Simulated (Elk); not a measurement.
## Doping Te2Au through the nuclear charge of Au

The nuclei carry fractional charges, and the cell as many electrons: an alchemical model of alloying.

The cell is held:

```
cell (Å)
  3.5974 -2.2073 0.0000
  3.5974 2.2073 0.0000
  -0.0034 0.0000 5.0703
atom  nuclear charge  fractional position
  1  52.00  0.6894 0.6894 0.2883
  2  52.00  0.3106 0.3106 0.7117
  3  79.00  0.0000 0.0000 0.0000
```

The cell is entry 2107191 of the Crystallography Open Database, unrelaxed.

Level of theory: DFT with PBEsol, scalar-relativistic, in Elk 11.2.3 (with local patches); a Γ-centred 8×8×6 k mesh, Fermi–Dirac smearing of 0.054 eV, R·Kmax = 7.5, lmax = 8, sphere radii Te 2.30, Au 2.48 bohr, no spin polarisation. all-electron APW+lo with Dirac cores.

Spin–orbit coupling is left out of the bands (the Dirac cores keep it), which matters for the heavy atoms. Elk's basis wasn't converged run by run.

Atom 3 changes charge, and the electrons follow. A fractional atom takes the basis of the next heavier element. The Te 4p3/2 level counts as depth below the Fermi level (valence top where gapped). N(EF) comes from the interpolated density of states, gaps from the mesh and a band path.

```csv
charges,gap (eV),"N(EF), interpolated DOS (states/eV/atom)","sphere electrons − Z, atom 3",interstitial electrons,Te 4p3/2 (eV)
78.90 (Pt–Au),0.00,0.49,-1.632,7.772,106.84
79.00 (Au),0.00,0.51,?,7.768,106.85
79.15 (Au–Hg),0.00,0.54,-1.641,7.763,106.85
79.30 (Au–Hg),0.00,0.57,-1.652,7.762,106.85
host + 0.30 e on a uniform background,0.00,0.58,-1.595,7.936,106.95
```

Problem. Give the missing entry: row "79.00 (Au)", column "sphere electrons − Z, atom 3".

Solution. -1.635.

Problem. One more run of the series gave gap (eV) = 0.00, N(EF), interpolated DOS (states/eV/atom) = 0.52, sphere electrons − Z, atom 3 = -1.636, interstitial electrons = 7.766, Te 4p3/2 (eV) = 106.85. Which charges did it have?

Solution. 79.05 (Au–Hg). Neighbours weren't tried against these numbers.

Problem. Test the rigid-band picture on the row 78.90 (Pt–Au).

Solution. It removes 0.10 electrons a cell. With a mean N(EF) of 1.51 states/eV a cell, rigid bands would move the Fermi level by -0.07 eV. The Te 4p3/2 level deepens by -0.01 eV. The two needn't agree, since the added charge also shifts the potential at the watched atom.

Cost: 6 timed runs behind this (inputs of 3 atoms) took 2.2 to 2.6 min of wall time each (median 2.4 min), on one thread of Arm Neoverse V1. Launch command: `OMP_NUM_THREADS=1 elk`. The machines were shared with other jobs.
